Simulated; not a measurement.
VPO₅: field gradients at two levels of theory

Cell: a Materials Project structure (computed, not necessarily an observed phase).

Space group P4/n:1 (No. 85); a = 6.0250, c = 4.3108 Å.

| site | Wyckoff | site symmetry | x | y | z |
| --- | --- | --- | --- | --- | --- |
| V | 2c | 4.. | 0.0000 | 0.5000 | 0.2078 |
| P | 2b | -4.. | 0.5000 | 0.5000 | 0.5000 |
| O5 | 8g | 1 | 0.4504 | 0.3003 | 0.7063 |
| O7 | 2c | 4.. | 0.0000 | 0.5000 | 0.8374 |

One atom of each set is listed.

First run. Level of theory: DFT, PBE, plane waves and PAW, scalar-relativistic, 420 eV cutoff, Γ-centred 4×4×5 k-points, Fermi–Dirac smearing 0.02 eV.

```csv
site,V_zz (10²¹ V/m²),η
V,0.82,0.00
P,0.99,0.00
O5,10.08,0.10
O7,0.40,0.00
```

Second run. The same atoms and settings, except that the functional is r2SCAN and the cutoff is 500 eV.

(1) Given the first result, estimate the second.

Answers

(1) 

```csv
site,V_zz,η,change of V_zz
V,1.19,0.00,+0.37
P,0.98,0.00,-0.01
O5,10.31,0.11,+0.23
O7,0.86,0.00,+0.46
```

The largest change of V_zz is on O7, from 0.40 to 0.86. In per cent, |V_zz| changes by +44 on V, -1 on P, +2 on O (all sites that start above 0.5).

For the first run: At this cell the PBE pressure is 6 GPa, so with PBE the cell would grow if it were relaxed. The entry's cell may itself be off. The largest force is 0.7 eV/Å, so the atoms aren't at the calculated equilibrium and relaxing them would move these values.
For the second run: The largest force is 1.1 eV/Å, so the atoms aren't at the calculated equilibrium and relaxing them would move these values.

Of two timed runs behind this (inputs of 14 atoms), the shorter needed 22 s of wall time and the longer 43 s, on one thread of Arm Neoverse V1. Launch command: `dft run input.yaml --threads 1 --pin off --max-ram 2560MiB --backend cpu --events-out ev --progress --plain --runs-dir out`. The hosts were shared, so the times are rough. The program was a development build.
